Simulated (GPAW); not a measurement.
## BiTeBr: changing the functional

```
Bi Te Br
1.0
     4.30963    0.00000    0.00000
    -2.15481    3.73224    0.00000
     0.00000    0.00000    6.80777
Bi Te Br
1 1 1
Direct
  0.00000 0.00000 0.00615
  0.33333 0.66667 0.26093
  0.66667 0.33333 0.73292
```

Kept alike: task band structure; k mesh 6 × 6 × 3; occupations fermi-dirac, width 0.05 eV; no spin polarisation. Program: GPAW, potentials by row: the program's PAW data sets (release 1.2.1) made for this functional (LDA); PAW data sets generated for this functional (PBEsol); GPAW PAW data sets (gpaw-data 1.2.1) (r2SCAN), cutoff 600 eV. The mesh is that of the run's cell of 3 atoms. No spin-orbit coupling.

| run | band gap (eV) | pressure (GPa) |
| --- | --- | --- |
| A | 1.140 | -1.16 |
| B | 1.078 | -2.36 |
| C | 1.511 | 0.10 |

Pressure is positive in compression; the values hold the error of the finite cutoff, so their zero can differ a little from the energy's minimum. Spin-orbit coupling, left out here, moves the band edges of heavy atoms and can close or invert small gaps. Gaps are the smaller of the mesh's and the band path's.

Question: The runs differ in the functional (and the potentials named above) alone: LDA; PBEsol; r2SCAN. Which run is which?

Answer: Run A is PBEsol; run B is LDA; run C is r2SCAN. The band gap runs from 1.078 (LDA) to 1.511 eV (r2SCAN). Measured: 0.6 eV (arxiv:1212.1552); nearest LDA, 0.478 eV off. The runs are for a static lattice. The pressure runs from -2.36 (LDA) to 0.10 GPa (r2SCAN).

Wall-clock times with 3 atoms in the input: LDA band structure, 93 s on one thread of Arm Neoverse V2; PBEsol band structure, 97 s on one thread of Arm Neoverse V2; r2SCAN band structure, 8.6 min on one thread of Intel Xeon at 2.5 GHz (Skylake/Cascade Lake). This isn't a like-for-like benchmark. The hosts were shared with other jobs.
